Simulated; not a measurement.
CuNiAu: the effect of functional

Crystal: CuNiAu.

```xyz
3
Lattice="2.7997 0.0000 0.0000 -1.3998 2.4246 0.0000 0.0000 0.0000 6.4653" Properties=species:S:1:pos:R:3 pbc="T T T"
Au    0.0000    1.6164    6.4515
Cu    0.0000    0.0000    2.2688
Ni    1.3998    0.8082    4.2104
```

The cell comes from a database or a generator and needn't be the stable form of this composition.

The cell isn't the ideal one: volume scaled by 1.06.

Alike in all runs:

| Item | Value |
| --- | --- |
| Program | unnamed code |
| Task | single point |
| Potentials or basis | built-in PAW |
| k mesh | 11 × 11 × 4 |
| Occupations | fermi-dirac, width 0.05 eV |
| Spin | collinear spin, ferromagnetic start |
| Starting moments | [0.0, 0.6, 1.0] μB |

Q: One run gave: pressure -6.8 GPa; moment 0.10 μB; largest force 0.03 eV/Å. Which functional did it use?
A. LDA
B. PBE
C. r2SCAN

A: B.

```csv
functional,cutoff,pressure (GPa),moment (μB),largest force (eV/Å)
LDA,420 eV (not typed: the program's choice for these potentials),-19.2,0.00,0.10
r2SCAN,500 eV (not typed: the program's choice for these potentials),-10.2,0.67,0.06
PBE,420 eV (not typed: the program's choice for these potentials),-6.8,0.10,0.03
```

Caveats: the PAW data sets come from PBE, with cores solved anew for the run's functional, which leaves a small shift of forces and pressure (some runs); the starting moments weren't kept (some runs); the magnetic or orbital state may not be the lowest (some runs).

Wall times with 3 atoms in the input: LDA single point, 15 s; PBE single point, 40 s; r2SCAN single point, 43 s. They ran on 2 threads of AMD EPYC 7R13 (Zen 3). Launch command: `dft run input.yaml --threads 2 --pin off --max-ram 5632MiB --backend cpu --events-out ev --progress --plain --runs-dir out`. This isn't a like-for-like benchmark. The hosts were shared, so the times are rough. The program was a development build.
